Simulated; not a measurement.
## NbAs₂: how the plane-wave cutoff moves the results

Computed with DFT PBEsol, scalar-relativistic, plane waves, PAW.

```
CELL_PARAMETERS angstrom
4.67850 -1.69115 0.00000
4.67850 1.69115 0.00000
-3.83223 0.00000 6.78449
ATOMIC_POSITIONS crystal
Nb 0.84440 0.84440 0.30440
Nb 0.15560 0.15560 0.69560
As 0.07290 0.20690 0.02570
As 0.79310 0.92710 0.97430
As 0.60680 0.58280 0.39280
As 0.41720 0.39320 0.60720
```

The Γ-centred k-mesh is 12×12×6, the occupation rule is Gaussian smearing, 0.1 eV and the spin treatment is unpolarised. The valence charge of the PAW sets is Nb 13, As 15.

The atoms stay fixed while the plane-wave cutoff is varied. ΔE is the energy extrapolated to zero smearing, less that of the reference run (850 eV). The cell isn't necessarily relaxed at this level. Pressure is positive in compression and holds a correction for the finite cutoff (Pulay stress).

Times are rough; the reference took 5.7 min on 1 thread of Intel(R) Xeon(R) Platinum 8259CL CPU @ 2.50GHz (Skylake/Cascade Lake), on a shared host, peak memory 2.4 GiB.

Q: Tried: 150, 200, 250, 300, 350, 380, 420, 460, 520, 600, 700, 850 eV. From which plane-wave cutoff on does the energy per atom stay within 100, 10 and 1 meV of the reference?

A: 300 for 100 meV, 350 for 10 meV, 420 for 1 meV. The reference itself isn't shown to be converged. At 350 eV, where the energy is within 10 meV, force components already agree to within 0.002 eV/Å, where the largest force is 1.017 eV/Å.

```csv
cutoff (eV),ΔE (meV/atom),P (GPa),largest change of a force component (eV/Å),plane waves at Γ,wall time (s)
150,19008,-5.33,0.440,439,48
200,3870,-3.42,0.264,677,65
250,581,0.28,0.090,953,64
300,54.4,-0.10,0.035,1247,73
350,4.34,-0.33,0.002,1605,91
380,1.57,-0.34,0.001,1805,110
420,0.83,-0.34,0.001,2119,140
460,0.50,-0.34,0.001,2393,140
520,0.23,-0.34,0.000,2907,160
600,0.08,-0.34,0.000,3555,190
700,0.02,-0.35,0.000,4523,250
850,0.00,-0.35,0.000,6033,340
```